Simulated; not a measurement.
**Formation energy of LaRh3B2**

Method: PBE with spin–orbit coupling; two-component spinors; PAW, 420 eV, 6×6×10 k-mesh, Gaussian smearing of 0.05 eV; PAW files: the program's generated set soft_2.

The chain of runs began from a cell as deposited in COD, expanded in volume.

The structure is hexagonal, space group P6/mmm (No. 191). The conventional cell has a = 5.492 Å, b = 5.492 Å, c = 3.172 Å, α = 90.00°, β = 90.00°, γ = 120.00°. La (site symmetry 6/mmm) has 6 B at 3.17 Å and 12 Rh at 3.17 Å and 2 La at 3.17 Å as nearest neighbours. B (site symmetry -6m2) is surrounded by 6 Rh at 2.24 Å. Around Rh (site symmetry mmm) lie 4 B at 2.24 Å. (Neighbours are counted to 15 % beyond the shortest distance.)

The elements were computed in their standard states with the same datasets, cutoff and functional. Total energies depend on the potentials used, so only differences within one code and one set of settings carry meaning.

Energy of the relaxed cell (6 atoms, smearing extrapolated to zero): -25785.336 eV. Elements, in eV/atom: La -6255.409, B -155.915, Rh -6404.701.

Question: What is the formation energy?

Answer: [-25785.336 − (1 × -6255.409 + 2 × -155.915 + 3 × -6404.701)] / 6 = -0.67 eV/atom, or -64 kJ per mole of atoms.

The value is for 0 K, without zero-point energy. A negative value shows stability against the elements alone, not against other compounds or structures.

Run time: the run behind this (6 atoms in its input, 3 SCF iterations) took 87 s (wall time) on 4 threads of Intel Xeon Platinum 8488C (Sapphire Rapids), with a peak memory of 1.8 GiB. Command: `dft run input.yaml --threads 4 --pin off --max-ram 7168MiB --backend cpu --events-out ev --progress --plain --runs-dir out`. The host was shared, and the program was a development build.
